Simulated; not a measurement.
A run of the program is set up as follows.

Contents of input:

```
crystal:
  lattice:
    - [2.1583991894, 1.246152353, 8.2915284248]
    - [-2.1583991894, 1.246152353, 8.2915284248]
    - [0.0, -2.492304706, 8.2915284248]
  atoms:
    - { symbol: Bi, position: [0.607435, 0.607435, 0.607435] }
    - { symbol: Te, position: [0.19482, 0.19482, 0.19482] }
    - { symbol: Te, position: [0.022723, 0.022723, 0.022723] }
    - { symbol: Te, position: [0.776523, 0.776523, 0.776523] }
hamiltonian:
  xc: pbe0
  pseudopotentials: { kind: paw }
kpoints:
  mp_grid: { grid: [6, 6, 6] }
scf:
  occupations: { method: fermi_dirac, width: 0.05 }
output:
  forces: true
  stress: true
  eigenvalues: true
```

(1) Estimate the band gap on the k mesh.

(2) Estimate the largest force.

(3) What does it give for the pressure?

Answers

(1) none (metal or under the smearing width).

(2) 0.191 eV/Å.

(3) -2.1 GPa.

Caveat: spin-orbit coupling is left out, which moves the levels of the heavy elements; the PAW data sets come from PBE, with cores solved anew for the run's functional, which leaves a small shift of forces and pressure; the thresholds are loose for stress.

The PBE0 single point behind this (4 atoms in its input) needed 80 s of wall time on one NVIDIA H100 GPU, with 2 threads of AMD EPYC 7R13 (Zen 3). The host was shared, so the time is rough. The program was a development build.
